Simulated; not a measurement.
## Ti₂C films: biaxial stress and wafer bow

Plane-wave DFT, PBEsol, scalar-relativistic PAW potentials, cutoff 420 eV, no spin-orbit coupling; no spin polarisation. Ti₂C in space group R-3m, a structure that wasn't matched to a measured phase, strained equally along a and b of the conventional cell, with c and the atoms relaxed within the symmetry (a film with c along the normal). Stress is the in-plane mean, tension positive.

| strain (%) | stress (GPa) | E − E(0) (meV/atom) |
| --- | --- | --- |
| -3.0 | -12.21 | 27.5 |
| -2.0 | -7.76 | 11.9 |
| -1.0 | -3.76 | 2.9 |
| +0.0 | 0.00 | 0.0 |
| +1.0 | 3.61 | 2.9 |
| +2.0 | 7.03 | 11.6 |
| +3.0 | ? | 25.6 |

Fit the stress, get the biaxial modulus and predict the missing row.

A parabola through the given rows is σ = 0.05 + 3.711 ε -0.1198 ε² GPa (ε in %), so M = dσ/dε = 371 GPa at zero. It predicts 10.10 GPa at +3.0 %; the run gave 10.22 GPa. The miss is 0.12 GPa, so the fit holds even one step beyond its range. The negative square term means that the film is stiffer in compression than in tension. The energies check it: E/V = Mε² at small strain, and a cubic fit with V = 12.84 Å³/atom gives M = 368 GPa, in agreement.

How much does a 100 nm film at -0.3 % strain bow a 300 mm Si(001) wafer 775 μm thick?

The fit, without its small constant, gives σ = -1.12 GPa. Stoney's formula, κ = 6σt_f/(M_s t_s²) with M_s = 180.5 GPa for Si(001) (literature), gives |κ| = 6.20×10⁻³ m⁻¹ and a bow κr²/2 = 69.7 μm at r = 150 mm, with the film side convex (compression pushes the centre up). This assumes a single-crystal or fully textured, unrelaxed film at 0 K.

The cell has no gap in any row, so the stresses hang on mesh and smearing.

Cost: about 6.6 core-minutes for the runs cited, on Intel Xeon 6975P-C (Granite Rapids) (shared hosts).

The film resists in-plane strain strongly, and its stiffness falls steadily from compression to tension. The energies show the same asymmetry at the largest strains, 27.5 meV/atom at -3.0 % against 25.6 meV/atom at +3.0 %. This is ordinary bond anharmonicity: short-range repulsion rises steeply as atoms are pushed together, while stretched bonds lose overlap and restoring force. In titanium carbides the stiffness comes largely from directional Ti 3d–C 2p bonds, supplemented by metallic Ti–Ti bonding, so both probably contribute here. Because c is free to relax, part of the in-plane load is taken up by a change in thickness, and the modulus is lower than it would be with c clamped.

The smooth response gives no hint of yielding along this path, but it sets neither an ideal strength nor a limit for shear or dislocation-mediated failure. The bow follows from a chosen mismatch strain, so it converts strain into curvature and doesn't predict the stress that deposition would leave in the film.
